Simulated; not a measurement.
Here is a calculation.

The input input.yaml:

```yaml
crystal:
  lattice:
    - [0.0, 3.08, 3.08]
    - [3.08, 0.0, 3.08]
    - [3.08, 3.08, 0.0]
  atoms:
    - { symbol: Te, position: [0.5, 0.5, 0.5], spin: -0.43 }
    - { symbol: In, position: [0.0, 0.0, 0.0] }
kpoints:
  mp_grid: { grid: [8, 8, 8] }
scf:
  occupations: { method: gaussian, width: 0.1 }
hamiltonian:
  xc: { exchange: pbe, correlation: pbesol }
  pseudopotentials:
    kind: all_electron
    lapw: { basis_error: 0.0005 }
    dirac_shells: { In: ["3p", "3d"], Te: ["3p", "3d"] }
magnetization:
  spin_polarized: true
output: {}
phonons:
  method: fd
  supercell: [1, 1, 1]
```

Potentials or basis: all-electron LAPW, inner shells corrected to Dirac's equation.

Launch:

```sh
$ dft run input.yaml --threads 1 --pin off --max-ram 2560MiB --backend cpu --events-out ev --progress --plain --runs-dir out
```

Q: What does it give for the highest phonon frequency at Γ?

A: 94 cm⁻¹.

Q: Predict the band gap on the k mesh.

A: None (metal or under the smearing width).

Q: What does it give for the net moment?

A: 0.00 μB per cell.

Q: Predict the absolute moment.

A: 0.00 μB per cell.

Phonon frequencies in cm⁻¹ (negative: imaginary):
```tsv
q point	frequencies
(0.000, 0.000, 0.000)	0 0 0 94 94 94
```

Caveat: the program listed the state as in doubt. Spin-orbit coupling is left out, which matters for the levels of Te.

The PBE-PBEsol phonon run behind this took 1.9 min (wall time) on one thread of Arm Neoverse V1, with a peak memory of 0.52 GiB. The host was shared, and the program was a development build.
